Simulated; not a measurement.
TiFe

TiFe is taken as a measured crystal structure (space group Pm-3m, primitive cell doubled), 4 atoms in the cell. Source: COD entry 1522778, which need not be the ambient phase.

```
Ti Fe
1.0
     5.95200    0.00000    0.00000
     0.00000    2.97600    0.00000
     0.00000    0.00000    2.97600
Ti Fe
2 2
Direct
  0.25000 0.50000 0.50000
  0.75000 0.50000 0.50000
  0.00000 0.00000 0.00000
  0.50000 0.00000 0.00000
```

Atoms are numbered from 1 in the order listed.

These are results of DFT, PBE, PAW, plane waves, scalar-relativistic, not measurements.

```
Plane-wave cutoff : 420 eV
k-point mesh      : 5×9×9 (Γ-centred)
Occupations       : Gaussian smearing, 0.1 eV
Valence electrons : 56
```

Only collinear orders within this cell were tried; the true ground state may need a larger cell.

“Plain SCF” means no search for lower states.

Question: The cell was converged 15 times from various starts and settings. Describe the lowest state found.

Answer: Non-magnetic, no gap on the k-mesh.

Machine: 2 threads of Arm Neoverse V2, on a shared host.

Question: About how long does the run “opposed moments +--+, plain SCF [Ti1 1.00, Ti2 -1.00, Fe3 -4.00, Fe4 4.00 μB]” take there, and how much memory does it need?

Answer: 9.3 s, 0.45 GiB (23 iterations, 45 k-points after symmetry).
